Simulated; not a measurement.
**Sr: computed DOS**

```cif
data_structure
_symmetry_space_group_name_H-M 'I4_1/amd:1'
_symmetry_Int_Tables_number 141
_cell_length_a 7.4127
_cell_length_b 7.4127
_cell_length_c 4.0418
_cell_angle_alpha 90.000
_cell_angle_beta 90.000
_cell_angle_gamma 90.000
_cell_volume 222.09
loop_
_atom_site_label
_atom_site_type_symbol
_atom_site_symmetry_multiplicity
_atom_site_Wyckoff_symbol
_atom_site_fract_x
_atom_site_fract_y
_atom_site_fract_z
_atom_site_occupancy
Sr1 Sr 4 a 0.00000 0.50000 0.25000 1
```

The runs use the primitive cell with vectors (-3.706, 3.706, 2.021), (3.706, -3.706, 2.021), (3.706, 3.706, -2.021) Å, to which the k mesh refers.

Symmetry: I4_1/amd, No. 141, tetragonal system. Conventional cell: a = 7.413 Å, b = 7.413 Å, c = 4.042 Å, α = 90.00°, β = 90.00°, γ = 90.00°. Sr (site symmetry -4m2) is surrounded by 6 Sr at 3.84 to 4.04 Å.

The cell is the one relaxed in the Materials Project (mp-10617), not relaxed further here; entries there can be hypothetical.

All numbers below come from DFT, r2SCAN, all-electron LAPW, scalar-relativistic.

The runs use a Γ-centred 12×12×12 k mesh, Fermi–Dirac smearing of 0.05 eV, basis error target 0.5 meV/atom, no spin polarisation.

States per eV and cell, averaged over 0.4 eV, from -3.8 to 0.4 eV, with energies (bin centres) from the Fermi level; empty bins are left out. 

```json
{"E (eV)": "-3.7", "total": "0.02"}
{"E (eV)": "-3.3", "total": "0.25"}
{"E (eV)": "-2.9", "total": "0.43"}
{"E (eV)": "-2.5", "total": "0.59"}
{"E (eV)": "-2.1", "total": "0.77"}
{"E (eV)": "-1.7", "total": "0.92"}
{"E (eV)": "-1.3", "total": "1.17"}
{"E (eV)": "-0.9", "total": "1.68"}
{"E (eV)": "-0.5", "total": "1.77"}
{"E (eV)": "-0.1", "total": "3.18"}
{"E (eV)": "0.3", "total": "2.25"}
```

Cost: the run behind this (2 atoms in its input) took 37 s on one thread (processor not recorded). The program was a development build.
